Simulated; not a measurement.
**What is wrong with this input? (MnPt₃)**

Someone meant to compute MnPt₃ with r2SCAN, plane waves and PAW and wrote this input.

```yaml
crystal:
  lattice:
    - [3.897, 0.0, 0.0]
    - [0.0, 3.897, 0.0]
    - [0.0, 0.0, 3.897]
  atoms:
    - { symbol: Mn, position: [0.0, 0.0, 0.0], spin: 4.44 }
    - { symbol: Pt, position: [0.0, 0.5, 0.5], spin: 0.21 }
    - { symbol: Pt, position: [0.5, 0.0, 0.5], spin: 0.21 }
    - { symbol: Pt, position: [0.5, 0.5, 0.0], spin: 0.21 }
basis:
  ecutwfc: 500
kpoints:
  mp_grid: { grid: [12, 12, 12] }
hamiltonian:
  xc: r2scan
scf:
  occupations: { method: gaussian, width: 0.1 }
  max_iter: 2
  convergence: { accept_max_iter: true }
  initial_density: { chi_scale: 0, normalization: atom }
output:
  forces: true
  stress: true
  eigenvalues: true
  populations: true
magnetization:
  spin_polarized: true
```

Command:

```bash
dft run input.yaml --threads 1 --pin off --max-ram 2560MiB --backend cpu --events-out ev --progress --plain --runs-dir out
```

From the log (HF is the Harris–Foulkes energy, dr2 the density residual in eV):

```text
Crystal: 4 atoms, lattice volume = 59.182 Å³
Basis set: ecut = 500 eV, 1503 PW (Γ), exchange–correlation on 120×120×120 points (64 copies of the dense FFT grid, shifted against one another)
Bands: 45, of which v1, the nominal top of the filled ones, is band 35 counted from 1 (34 counted from 0)
Symmetry: 48 space group operations
Space group: Pm-3m (ITA 221), of the structure as read, at distance tolerance 3.9e-5 Å
k-points: 84 of 1728
PAW frozen core: Mn, regenerated for the run's functional (the file was generated under x = pbe(κ = 0.804, μ = 0.2195), c = pbe(β = 0.0667))
PAW frozen core: Pt, regenerated for the run's functional (the file was generated under x = pbe(κ = 0.804, μ = 0.2195), c = pbe(β = 0.0667))
Initial density: superposition of atomic densities
Starting moments: Σ|m| = 5.07 μB on 4 of 4 sites
SCF iter   1: HF=-41516.708473 eV  Δρ=4.21e-2 (↑3.94e-2 ↓4.21e-2) dr2=3.96e0  dr2_τ=4.31e-2  dr2_m=2.82e-2  M=4.480 μB ∫|m|=4.664 μB
spin=Collinear: Kerker preconditioning applied to the charge; magnetization (m = ρ↑ − ρ↓) channel mixes plain (no charge-response kernel on spin).
SCF iter   2: F=-41513.361574 eV  HF=-41516.851501 eV  Δρ=4.38e-2 (↑3.31e-2 ↓4.38e-2) dr2=4.44e0  dr2_τ=3.99e-2  dr2_m=2.15e-2  M=4.476 μB ∫|m|=4.733 μB
stopped at the declared iteration budget: scf.max_iter = 2 spent with dr2 = 4.4e0 eV against the standard gate 1.0e-7 eV (scf.convergence.accept_max_iter; the run is reported unconverged — every observable carries the unconverged density's error)
SCF 1 stopped at its iteration budget after 2 iterations (unconverged): F = -41513.361574 eV  dr2 = 4.44e0
SCF stopped at the declared iteration budget after 2 iterations (unconverged)
the last check of whether an eigenvalue changes by more than its tolerance under the output density was not made (not_closed_by_the_thresholds)
Magnetization: 4.4761 μB (36.7380 up, 32.2620 down)
Absolute magnetization: 4.7341 μB (∫|ρ↑−ρ↓|, with the PAW one-centre terms)
Per-site moments (μB) at R_I (Å): [(3.9014, 1.1366), (0.2066, 1.1366), (0.2066, 1.1366), (0.2066, 1.1366)]
Free energy (F): -41513.361574 eV
E sigma→0 (E₀):  -41513.355115 eV
Entropy (-TS):   -0.012920 eV (-3.230 meV/atom)
Fermi energy:    21.933730 eV
--- Forces (eV/Å), atoms counted from 1 ---
  atom   1  Mn    -0.00000000     0.00000000     0.00000000
  atom   2  Pt    -0.00000000     0.00000000     0.00000000
  atom   3  Pt    -0.00000000    -0.00000000     0.00000000
  atom   4  Pt    -0.00000000    -0.00000000    -0.00000000
--- Stress (GPa, compression-positive) ---
       -1.075162      -0.000000       0.000000
        0.000000      -1.075162       0.000000
        0.000000       0.000000      -1.075162
  P = ⅓ Tr σ = -1.0752 GPa (-10.752 kbar)
```

Question: What is the cause?
A. A total moment locked at a wrong value
B. A charge on a gapped cell under fixed occupations
C. Lattice vectors in bohr read as angstrom
D. An unconverged density accepted at the iteration limit
E. A relaxation cut at too few steps

Answer: D. The numbers come from a density that isn't self-consistent. The cure is a higher limit and no acceptance.

Mended input, as a difference (which also takes the starting density and starting moments of the reference run):

```diff
 crystal:
   atoms:
-    - { symbol: Mn, position: [0.0, 0.0, 0.0], spin: 4.44 }
-    - { symbol: Pt, position: [0.0, 0.5, 0.5], spin: 0.21 }
-    - { symbol: Pt, position: [0.5, 0.0, 0.5], spin: 0.21 }
-    - { symbol: Pt, position: [0.5, 0.5, 0.0], spin: 0.21 }
+    - { symbol: Mn, position: [0.0, 0.0, 0.0], spin: 4.45 }
+    - { symbol: Pt, position: [0.0, 0.5, 0.5], spin: 0.27 }
+    - { symbol: Pt, position: [0.5, 0.0, 0.5], spin: 0.27 }
+    - { symbol: Pt, position: [0.5, 0.5, 0.0], spin: 0.27 }
 scf:
-  max_iter: 2
-  convergence: { accept_max_iter: true }
-  initial_density: { chi_scale: 0, normalization: atom }
```

The mended run converges, with site moments (μB) Mn +4.04, Pt +0.19 (×3), a pressure of 2.13 GPa.

Time of the mended run: 39 s on 1 thread of AMD EPYC 9R45 96-Core Processor (Zen 5) (shared host), peak memory 0.82 GiB.